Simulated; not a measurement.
# EuZnGe

Computed with an electronic-structure code (plane waves, PAW, 420 eV cutoff): PBE with spin–orbit coupling, two-component spinors, Γ-centred 8×8×4 mesh, 0.05 eV Gaussian smearing; PAW files: the program's generated set soft_2.

```yaml
crystal:
  lattice:
    - [4.32569, 0.00000, 0.00000]
    - [-2.16285, 3.74616, 0.00000]
    - [0.00000, 0.00000, 8.42660]
  atoms:
    - { symbol: Eu, position: [0.00000, 0.00000, 0.50000] }
    - { symbol: Eu, position: [0.00000, 0.00000, 0.00000] }
    - { symbol: Ge, position: [0.66667, 0.33333, 0.25000] }
    - { symbol: Ge, position: [0.33333, 0.66667, 0.75000] }
    - { symbol: Zn, position: [0.66667, 0.33333, 0.75000] }
    - { symbol: Zn, position: [0.33333, 0.66667, 0.25000] }
```

The chain of runs began from a structure of the Materials Project database, expanded in volume; all values here are this work's own. Such entries can be computed or ordered models and not known phases.

Magnetic state: ferromagnetic, site spin moments Eu 6.32 μB, along [001] (Cartesian), which lowers the symmetry.

The run above is the reference. The same cell was run again with other input settings; several of them aren't fit for production, so the rows show the settings' effect and aren't properties of the material.

| keys changed | outcome | ΔE (meV/atom) | P (GPa) | gap on the mesh (eV) | cell moment (μB) | largest force component (eV/Å) | SCF iterations | rough core-seconds | new warnings |
| --- | --- | --- | --- | --- | --- | --- | --- | --- | --- |
| none (reference) | converged | 0.0 | 0.0 | metal | 13.94 | 0.000 | – | – | – |
| basis.ecutwfc: 420 → "25.7 Ry" | converged | 6.9 | 0.1 | metal | 13.94 | 0.000 | 19 | 700 | cutoff below recommended |

ΔE is the energy with the smearing extrapolated to zero. It is left out where the change alters the Hamiltonian or the spin treatment. The varied runs start from atomic densities (corrected by the program's trained start where that serves), with the default search for lower states unless a row changes it, while the reference went on from a saved state, so a magnet may end in another state whatever the setting.

What happens with these changes: kpoints.mp_grid.grid: [8, 8, 4] → [4, 4, 2]; scf.algorithm: "density_mixing"?

outcome converged, ΔE (meV/atom) 27.3, P (GPa) -0.2, gap on the mesh (eV) metal, cell moment (μB) 13.91, largest force component (eV/Å) 0.000, SCF iterations 23, rough core-seconds 300.

1 further run (cut off, refused for memory, with changed atoms or starts, or in doubt) is left out.

Of the reference: Without a U the 4f levels of Eu lie too near the Fermi level, so their share of the states there, and what hangs on it, is overstated. Site moments are of spin, integrated over Gaussian weights of 0.5 Å, which gives about a tenth less on f atoms than spheres do. Only parallel moments were tried, so the real magnetic order may be another.

Hardware used for the timed runs behind this: 4 threads of Arm Neoverse N1. The hosts were shared, and the program was a development build.
